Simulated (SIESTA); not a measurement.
In2Te3:

```
Te In
1.0
    -2.23709    6.70678    3.22436
     2.23709   -6.70678    3.22436
     2.23709    6.70678   -3.22436
Te In
3 2
Direct
  0.37098 0.02343 0.34755
  0.97318 0.97318 0.00000
  0.67588 0.02343 0.65245
  0.07875 0.24005 0.83869
  0.40136 0.24005 0.16131
```

The cell is a database's computed one.

Base run:

- Program: SIESTA 5.4.2
- Functional: BLYP
- Potentials or basis: PseudoDojo 0.4 standard (PBE files)
- Basis: DZP (energy shift 0.003 Ry; two zetas on semicore shells)
- Grid cutoff: 500 Ry
- Energy shift: 0.003 Ry
- k mesh: 7 × 7 × 7
- Occupations: fermi-dirac, width 0.05 eV
- Spin: no spin polarisation

Its results: band gap on the k mesh none (metal or under the smearing width); pressure 2.4 GPa; largest force 0.356 eV/Å.

Task: The run is repeated on the same cell with these changes: functional from BLYP to AM05; potentials or basis from PseudoDojo 0.4 standard (PBE files) to PseudoDojo 0.4 standard (PBEsol files). What comes out?

Result: Band gap on the k mesh none (metal or under the smearing width); pressure -1.2 GPa; largest force 0.049 eV/Å.

Caveats: the potentials were made for another functional, which shifts forces and pressure; spin-orbit coupling is left out, which moves the levels of the heavy elements; the basis of atomic orbitals isn't converged, which shifts pressures, moduli and gaps.

Wall-clock times with 5 atoms in the input: BLYP band structure, 94 s; AM05 band structure, 96 s. They ran on one thread of Intel Xeon 6975P-C (Granite Rapids). Launch command: `siesta < In2Te3.fdf > In2Te3.out 2>&1`. Each time covers all that its run computed. The hosts were shared with other jobs.
